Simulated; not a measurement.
**TiAl: the effect of target pressure**

Crystal: TiAl.

```
Ti Al
1.0
     2.86726    0.00000    0.00000
    -1.43363    2.48312    0.00000
     0.00000    0.00000    4.67808
Ti Al
1 1
Direct
  0.00000 0.00000 0.00000
  0.33333 0.66667 0.50000
```

The cell comes from a database or a generator and needn't be the stable form of this composition.

Alike in all runs:

* Program: an electronic-structure code
* Task: relaxation of cell and atoms
* Functional: PBEsol
* Potentials or basis: built-in PAW
* Cutoff: 420 eV (not typed: the program's choice for these potentials)
* k mesh: 11 × 11 × 6
* Occupations: fermi-dirac, width 0.05 eV
* Spin: no spin polarisation

Each run relaxes the cell or the atoms first.

```tsv
target pressure	relaxed volume (Å³/atom)
0 GPa	16.23
2 GPa	15.95
5 GPa	15.56
10 GPa	15.00
20 GPa	?
30 GPa	13.38
```

Problem. What does the run with target pressure 20 GPa give?

Solution. Relaxed volume 14.10 Å³/atom.

Worked out: In Murnaghan's law V^(-B') rises as a straight line in P. The other rows fit best with B' = 3.3, V0 = 16.23 Å³/atom and B0 = 111 GPa, which gives 14.09 Å³/atom at 20 GPa, against the run's 14.10.

Caveats: the plane-wave basis is chosen anew once the cell has moved, so the energies of steps on either side of that aren't comparable; the PAW data sets come from PBE, with cores solved anew for the run's functional, which leaves a small shift of forces and pressure; the volume moved by over 15 % (some runs).

Run times: 6 timed runs behind this (PBEsol cell relaxation; inputs of 2 atoms) needed 5.9 to 8.2 s of wall time each (median 7.1 s), on 2 threads of AMD EPYC 7R13 (Zen 3). Launch command: `dft run input.yaml --threads 2 --pin off --max-ram 5632MiB --backend cpu --events-out ev --progress --plain --runs-dir out`. The hosts were shared, and the program was a development build.
